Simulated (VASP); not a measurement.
BiF3:

```xyz
4
Lattice="0.0000 2.8825 2.8825 2.8825 0.0000 2.8825 2.8825 2.8825 0.0000" Properties=species:S:1:pos:R:3 pbc="T T T"
Bi    0.0000    0.0000    0.0000
F     4.3237    4.3237    4.3237
F     2.8825    2.8825    2.8825
F     1.4412    1.4412    1.4412
```

The cell comes from a database or a generator and needn't be the stable form of this composition.

| Property | Result |
| --- | --- |
| Program | VASP 6.6.1 |
| Task | single point |
| Functional | PBE |
| Potentials or basis | VASP PAW PBE potentials, release 64 (Bi_d, F) |
| Cutoff | 520 eV |
| k mesh | 8 × 8 × 8 |
| Occupations | fermi-dirac, width 0.05 eV |
| Spin | no spin polarisation |

On this cell: pressure 1.2 GPa; largest force zero by symmetry; band gap on the k mesh 4.09 eV, indirect (least direct gap 4.25 eV).

The same run follows on a disturbed copy (atoms moved at random, drawn with an rms of 0.05 Å):

```
CELL_PARAMETERS angstrom
0.00000 2.88249 2.88249
2.88249 0.00000 2.88249
2.88249 2.88249 0.00000
ATOMIC_POSITIONS crystal
Bi 0.99178 0.00169 0.00460
F 0.75453 0.74852 0.74322
F 0.49899 0.48864 0.51658
F 0.24642 0.25748 0.23436
```

Q: What changes?

A: The energy moves by +7.6 meV/atom; pressure 1.5 GPa; largest force 0.501 eV/Å; band gap on the k mesh 4.07 eV, indirect (least direct gap 4.22 eV).

Forces on the atoms (eV/Å):
```
Bi  -0.012 -0.175  0.060
F    0.118  0.056 -0.129
F   -0.274 -0.316  0.254
F    0.168  0.434 -0.186
```

Stress tensor (GPa, compression positive):
```
 1.61  0.16 -0.65
 0.16  1.42 -0.16
-0.65 -0.16  1.59
```

Caveats: spin-orbit coupling is left out, which as a rule narrows the gap of such compounds by several tenths of an eV.

A k mesh can miss the band edges.

Run times: of two timed runs behind this (PBE single point; inputs of 4 atoms), the shorter took 86 s of wall time and the longer 11 min, on one MPI rank of AMD EPYC 7571. Launch command: `mpirun -np 1 vasp_std > vasp.out`. The hosts were shared with other jobs, which can slow a run.
